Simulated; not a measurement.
**LaAs: equation of state**

The task here is to estimate one member of a computed series from the others.

Program: an electronic-structure code. Level of theory: DFT PBEsol, scalar-relativistic. These are calculated values, not measurements.

### The structure to begin with

The structure is cubic, space group Fm-3m (No. 225). The conventional cell has a = 6.198 Å, b = 6.198 Å, c = 6.198 Å, α = 90.00°, β = 90.00°, γ = 90.00°. Around La (site symmetry m-3m) lie 6 As at 3.10 Å. As (site symmetry m-3m) has 6 La at 3.10 Å as nearest neighbours.

Coordinates:

```
La As
1.0
     0.00000    3.09908    3.09908
     3.09908    0.00000    3.09908
     3.09908    3.09908    0.00000
La As
1 1
Direct
  0.00000 0.00000 0.00000
  0.50000 0.50000 0.50000
```

The cell is one relaxed in the Materials Project, used as it stands.

Atoms are numbered in the order of the input: La1, As2.

The first run:

Contents of input.yaml:

```yaml
crystal:
  lattice:
    - [0.0, 3.0571999417, 3.0571999417]
    - [3.0571999417, 0.0, 3.0571999417]
    - [3.0571999417, 3.0571999417, 0.0]
  atoms:
    - { symbol: La, position: [0.0, 0.0, 0.0] }
    - { symbol: As, position: [0.5, 0.5, 0.5] }
kpoints:
  mp_grid: { grid: [10, 10, 10] }
scf:
  occupations: { method: fermi_dirac, width: 0.05 }
hamiltonian:
  xc: pbesol
  pseudopotentials: { kind: all_electron, lapw: { basis_error: 0.001 } }
output:
  forces: true
  stress: true
  eigenvalues: true
```

Steps of the session up to this table: Volume × 0.96, LAPW; Volume × 0.96, PAW; Volume × 0.96, crystal datasets; Volume × 0.98, LAPW; Volume × 0.98, PAW; Volume × 1.02, LAPW; Volume × 1.02, PAW; Volume × 1.04, LAPW; Volume × 1.04, PAW; Volume × 1.04, crystal datasets.

One of the session's tables, all rows but one given; the rest of the session is left out.

It belongs to the step «The equation of state». 

| method | volume (Å³/atom) | pressure (GPa) |
| --- | --- | --- |
| LAPW | 28.574 | -0.12 |
| LAPW | 29.169 | -1.52 |
| LAPW | 29.765 | -2.77 |
| LAPW | 30.360 | -3.89 |
| LAPW | 30.955 | -4.90 |
| PAW | 28.574 | -0.15 |
| PAW | 29.169 | -1.54 |
| PAW | 29.765 | -2.79 |
| PAW | 30.360 | ? |
| PAW | 30.955 | -4.92 |
| crystal datasets | 28.574 | -0.13 |
| crystal datasets | 29.765 | -2.77 |
| crystal datasets | 30.955 | -4.91 |

Estimate the missing values for PAW, 30.360.

**Answer.** pressure (GPa): -3.92. In the column «pressure (GPa)» it lies between LAPW, 30.955 (-4.90) and LAPW, 30.360 (-3.89).

Limits of these values: Warnings in the runs' records: gradients without spin orbit, crystal datasets made.

Cost: 13 timed runs behind this (inputs of 2 atoms) needed 3.9 to 16 s of wall time each (median 8.8 s), on one thread (processor not recorded). The program was a development build.
